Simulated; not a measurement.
K₂PtS₂, a database entry at a rescaled volume

```
K Pt S
1.0
     0.00000    0.00000    3.59572
     4.69247   -3.54564    1.79786
     4.69247    3.54564   -1.79786
K Pt S
2 1 2
Direct
  0.50000 0.69200 0.69200
  0.50000 0.30800 0.30800
  0.00000 0.00000 0.00000
  0.71600 0.78400 0.21600
  0.28400 0.21600 0.78400
```

The numbers come from plane-wave PAW DFT: PBE, no spin polarisation, 420 eV, 8×8×8 Γ-centred k points, fermi-dirac occupations (width 0.1 eV). Nothing was relaxed.

**Contacts.** Pt–S at 2.36 Å: least valence density 0.68 e/Å³ and ELF 0.43 there. K–S at 3.25 Å: least valence density 0.08 e/Å³ and ELF 0.04 there, a closed-shell (ionic or weak) contact. K–Pt at 3.40 Å: least valence density 0.07 e/Å³ and ELF 0.04 there. These are pseudo-fields; inside the PAW spheres they differ from the all-electron ones.
**Forces.** The largest is on S4 (and as large on other atoms): 0.18 eV/Å, components (0.00, 0.18, 0.00). It makes 130° with the line to a nearest neighbour, Pt3 at 2.36 Å.
**Charges.** Bader charges in e: K +0.78, Pt +0.01, S -0.79. In the mean K gives up most and S takes most.
**Electronic structure.** The gap is 1.23 eV, indirect (the least direct gap found is 1.92 eV). A semilocal functional usually gives too small a gap.

Origin: a database entry at a rescaled volume. Caveats: no spin-orbit coupling, which can shift this gap by tenths of an eV.

The run behind this (5 atoms in its input) took 37 s of wall time on one thread (processor not recorded). The program was a development build.
